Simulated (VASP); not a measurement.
YPO4:

```
Y P O
1.0
    -3.44735    3.44735    3.01380
     3.44735   -3.44735    3.01380
     3.44735    3.44735   -3.01380
Y P O
2 2 8
Cartesian
  0.0000 3.4474 1.5069
  0.0000 0.0000 0.0000
  0.0000 0.0000 3.0138
  3.4474 0.0000 1.5069
  3.4474 2.2428 -0.9596
  4.6519 0.0000 0.5473
  0.0000 1.2045 2.0542
  2.2428 0.0000 0.5473
  3.4473 1.2045 2.4665
  1.2045 0.0000 3.9734
  3.4474 -1.2045 2.4665
  2.2428 3.4474 0.9596
```

```yaml
Program: VASP 6.6.1
Task: relaxation of cell and atoms
Functional: PBEsol
Potentials_or_basis: VASP PAW PBE potentials, release 64 (Y_sv, P, O)
Cutoff: 600 eV
k_mesh: 6 × 6 × 6
Occupations: gaussian, width 0.02 eV
Spin: no spin polarisation
```

At the start: pressure 0.1 GPa; volume 11.94 Å³/atom.

How do energy, volume and symmetry change on relaxing?

Over 11 steps the energy falls by 2.3 meV/atom and the volume is 11.84 Å³/atom (-0.8 %); space group I4_1/amd (No. 141, to 0.05 Å).

The path:
```
step  energy change (eV)  largest force (eV/Å)  pressure (GPa)  volume (Å³)
   1              0.0000                0.5444            0.06       143.27
   2              0.0354                0.8566           -3.68       143.36
   3             -0.0213                0.0581           -1.44       143.30
   4             -0.0263                0.0056            0.72       141.38
   5             -0.0278                0.0190            0.01       141.99
   6             -0.0278                0.0183            0.04       141.97
   7             -0.0279                0.0073            0.04       141.98
   8             -0.0279                0.0021            0.04       141.99
   9             -0.0279                0.0080           -0.04       142.05
  10             -0.0279                0.0057           -0.02       142.04
  11             -0.0279                0.0010           -0.01       142.05
```

Final structure:
```xyz
12
Lattice="-3.4392 3.4392 3.0024 3.4392 -3.4392 3.0024 3.4392 3.4392 -3.0024" Properties=species:S:1:pos:R:3 pbc="T T T"
Y     0.0000    3.4392    1.5012
Y     0.0000    0.0000    0.0000
P     0.0000    0.0000    3.0024
P     3.4392    0.0000    1.5012
O     3.4392    2.2303   -0.9670
O     4.6482    0.0000    0.5343
O     0.0000    1.2090    2.0355
O     2.2303    0.0000    0.5343
O     3.4392    1.2090    2.4682
O     1.2090    0.0000    3.9694
O     3.4392   -1.2090    2.4682
O     2.2303    3.4392    0.9670
```

Caveat: the PAW data sets were made with another functional, which shifts forces and pressure a little.

Run time: the PBEsol cell relaxation behind this (12 atoms in its input) took 32 min (wall time) on one MPI rank of AMD EPYC 7R13 (Zen 3). The command was `mpirun -np 1 vasp_std > vasp.out`. The host was shared with other jobs.
